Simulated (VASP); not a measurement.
A run of VASP 6.6.1 is set up as follows.

INCAR

```
SYSTEM = AlP
PREC = Accurate
ENCUT = 520
EDIFF = 1E-7
ISMEAR = 0
SIGMA = 0.02
LREAL = .False.
LASPH = .True.
NELM = 100
ALGO = Normal
ISIF = 2
LWAVE = .False.
LCHARG = .False.
GGA = PE
LOPTICS = .True.
NBANDS = 36
NEDOS = 1000
CSHIFT = 0.1
```

KPOINTS

```
Automatic mesh
0
Gamma
  8 8 8
  0 0 0
```

POSCAR

```
AlP
1.0
    0.0000000000      2.7255000000      2.7255000000
    2.7255000000      0.0000000000      2.7255000000
    2.7255000000      2.7255000000      0.0000000000
P Al
1 1
Direct
    0.7500000000      0.7500000000      0.7500000000
    0.0000000000      0.0000000000      0.0000000000
```

Potentials or basis: VASP PAW PBE potentials, release 64 (P, Al).

The run is started by

```console
$ cat potpaw_PBE.64/P/POTCAR potpaw_PBE.64/Al/POTCAR > POTCAR
$ mpirun -np 1 vasp_std > vasp.out
```

(1) Estimate the band gap on the k mesh.

(2) What does it give for the pressure?

Results:

(1) 1.57 eV, indirect (least direct gap 3.35 eV).

(2) 2.6 GPa.

**What was measured.**

A printed reference work, data compilation reports, for a bulk crystal of AlP at 4.2 K: band gap 2.505 eV (indirect).

Measured gap of AlP: 2.505 eV (indirect; 4.2 K; a printed reference work, data compilation). This calculation gives 1.57 eV (-0.94 eV). The value is that of PBE on a finite k mesh, which can miss the band edges, without temperature or zero-point motion. Semilocal functionals fall short of measured gaps as a rule.

Run time: the VASP run behind this (2 atoms in its input) took 21 s of wall time on one MPI rank of Intel Xeon Platinum 8559C (Emerald Rapids). The host was shared, so the time is rough.
